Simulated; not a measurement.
**Na6S2ClO8F: the band gap up the ladder of functionals**

One table from this session's results is given with a row withheld; the runs are named, their logs left out.

Program: an electronic-structure code. PAW datasets, plane waves. The values are computed, spin-unpolarised, and not measurements.

## The structure to begin with

The cell was relaxed beforehand with r2SCAN.

The symmetry is Fm-3m (No. 225, cubic); a = 10.035 Å in the conventional setting, 14.03 Å³ an atom. Na has 1 F at 2.23 Å and 4 O at 2.41 Å and 1 Cl at 2.79 Å; S has 4 O at 1.48 Å; Cl has 6 Na at 2.79 Å; O has 1 S at 1.48 Å; F has 6 Na at 2.23 Å.

Structure file:

```cif
data_structure
_symmetry_space_group_name_H-M 'Fm-3m'
_symmetry_Int_Tables_number 225
_cell_length_a 10.0348
_cell_length_b 10.0348
_cell_length_c 10.0348
_cell_angle_alpha 90.000
_cell_angle_beta 90.000
_cell_angle_gamma 90.000
_cell_volume 1010.48
loop_
_atom_site_label
_atom_site_type_symbol
_atom_site_symmetry_multiplicity
_atom_site_Wyckoff_symbol
_atom_site_fract_x
_atom_site_fract_y
_atom_site_fract_z
_atom_site_occupancy
Na1 Na 24 e 0.22187 0.00000 0.00000 1
S1 S 8 c 0.25000 0.25000 0.75000 1
Cl1 Cl 4 b 0.50000 0.00000 0.00000 1
O1 O 32 f 0.33534 0.66466 0.83534 1
F1 F 4 a 0.00000 0.00000 0.00000 1
```

The first run:

Input file input.yaml:

```yaml
crystal:
  lattice:
    - [0.0, 5.0174012908, 5.0174012908]
    - [5.0174012908, 0.0, 5.0174012908]
    - [5.0174012908, 5.0174012908, 0.0]
  atoms:
    - { symbol: Na, position: [0.7781299389, 0.2218700611, 0.2218700611] }
    - { symbol: Na, position: [0.2218700611, 0.7781299389, 0.2218700611] }
    - { symbol: Na, position: [0.2218700611, 0.2218700611, 0.7781299389] }
    - { symbol: Na, position: [0.2218700611, 0.7781299389, 0.7781299389] }
    - { symbol: Na, position: [0.7781299389, 0.7781299389, 0.2218700611] }
    - { symbol: Na, position: [0.7781299389, 0.2218700611, 0.7781299389] }
    - { symbol: S, position: [0.75, 0.75, 0.75] }
    - { symbol: S, position: [0.25, 0.25, 0.25] }
    - { symbol: Cl, position: [0.5, 0.5, 0.5] }
    - { symbol: O, position: [0.1646641209, 0.5060076373, 0.1646641209] }
    - { symbol: O, position: [0.8353358791, 0.8353358791, 0.4939923627] }
    - { symbol: O, position: [0.8353358791, 0.8353358791, 0.8353358791] }
    - { symbol: O, position: [0.4939923627, 0.8353358791, 0.8353358791] }
    - { symbol: O, position: [0.1646641209, 0.1646641209, 0.1646641209] }
    - { symbol: O, position: [0.5060076373, 0.1646641209, 0.1646641209] }
    - { symbol: O, position: [0.1646641209, 0.1646641209, 0.5060076373] }
    - { symbol: O, position: [0.8353358791, 0.4939923627, 0.8353358791] }
    - { symbol: F, position: [0.0, 0.0, 0.0] }
kpoints:
  mp_grid: { grid: [4, 4, 4] }
  band_path:
    path:
      - [[0.0, 0.0, 0.0], [0.5, 1.539177911001e-35, 0.5], [0.625, 0.25, 0.625]]
      - [[0.375, 0.375, 0.75], [0.0, 0.0, 0.0], [0.5, 0.5, 0.5], [0.5, 0.25, 0.75], [0.5, 1.539177911001e-35, 0.5]]
    npoints: 10
hamiltonian:
  xc: pbe
scf:
  occupations: { method: fermi_dirac, width: 0.02 }
  n_extra_bands: 8
output:
  forces: true
  stress: true
  eigenvalues: true
```

Steps of the session up to this table: Band structure with PBE; r2SCAN; Single point with HSE06; Single point with PBE0.

One table of the session follows, with a row left open; its other results are not shown here.

| level | gap (eV) |
| --- | --- |
| PBE | 5.00 |
| r2SCAN | 5.62 |
| HSE06 | 6.72 |
| PBE0 | ? |

**Question.** Estimate the row for PBE0.

As computed: gap (eV): 7.49. In the column «gap (eV)» it is the highest.

What this shows: PBE gives the least gap, 5.00 eV, and PBE0 the largest, 7.49 eV. Against HSE06, PBE is short by 1.72 eV, at 74 % of it, and r2SCAN 84 %. PBE0 lies 0.76 eV above HSE06, which differs from it by screening the long-range exchange.

Caveats from the session: Warnings in the runs' records: stress scf threshold loose, stress exchange threshold loose.

Wall-clock times with 18 atoms in the input: PBE band structure, 11 s; r2SCAN single point, 12 s; PBE0 single point, 90 s; HSE06 single point, 99 s. They ran on one NVIDIA H100 GPU, with 4 threads of AMD EPYC 7R13 (Zen 3). Each time covers all that its run computed. The hosts were shared, so the times are rough. The program was a development build.
